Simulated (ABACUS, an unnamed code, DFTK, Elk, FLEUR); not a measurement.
**Ag: energy against volume and a worked fit**

The structure is cubic, space group Fm-3m (No. 225). Conventional cell: a = 4.085 Å, b = 4.085 Å, c = 4.085 Å, α = 90.00°, β = 90.00°, γ = 90.00°. Around Ag (site symmetry m-3m) lie 12 Ag at 2.89 Å.

The cell was scaled at fixed shape and fractions and run with the unnamed code, unnamed-code PAW (earlier soft set), cutoff 420 eV; PBE, k mesh 11 × 11 × 11 on the cell of 1 atom, fermi-dirac occupations of 0.05 eV, no spin polarisation, no spin-orbit coupling. Energies are those that the program minimises, any entropy of the smearing included. For a metal such a mesh isn't converged to the digits shown.

```tsv
V (Å³/atom)	energy over the lowest row (meV/atom)
16.0252	64.13
16.3662	?
16.7071	22.07
17.0481	9.97
17.3890	2.82
17.7300	0.00
18.0710	0.96
```

Fit the third-order Birch-Murnaghan form, give V0, B0 and B′, and predict the energy left open.

With y = (V0/V)^(2/3), E = E0 + (9 V0 B0/16) [(y - 1)³ B′ + (y - 1)² (6 - 4y)]. Least squares through the rows shown give V0 = 17.8076 Å³/atom, E0 = -0.09 meV, B0 = 89.66 GPa (1 eV/Å³ = 160.218 GPa) and B′ = 6.19, with a largest miss of 0.01 meV. At V = 16.3662 the form with these constants gives 39.86 meV; the run gave 39.86 meV an atom. Other set-ups at this level, from all their volumes (Å³/atom, GPa): ABACUS, PseudoDojo NC SR 0.4.1 PBE standard, plane waves: V0 17.805, B0 89.74; DFTK, PseudoDojo SR PBE 0.4.1 standard (PBE): V0 17.793, B0 90.05; Elk, all-electron APW+lo, large basis: V0 17.785, B0 90.35; FLEUR, all-electron, FLAPW: V0 17.802, B0 89.54. Measured volume: 17.05 Å³/atom at 293.15 K (a printed reference work), so the fit lies +4.4 % from it. The runs are for a static lattice.

Wall-clock times, where recorded: PBE equation of state in the unnamed code, 5.2 s on one thread. The hosts were shared, so the times are rough. The unnamed code was a development build.
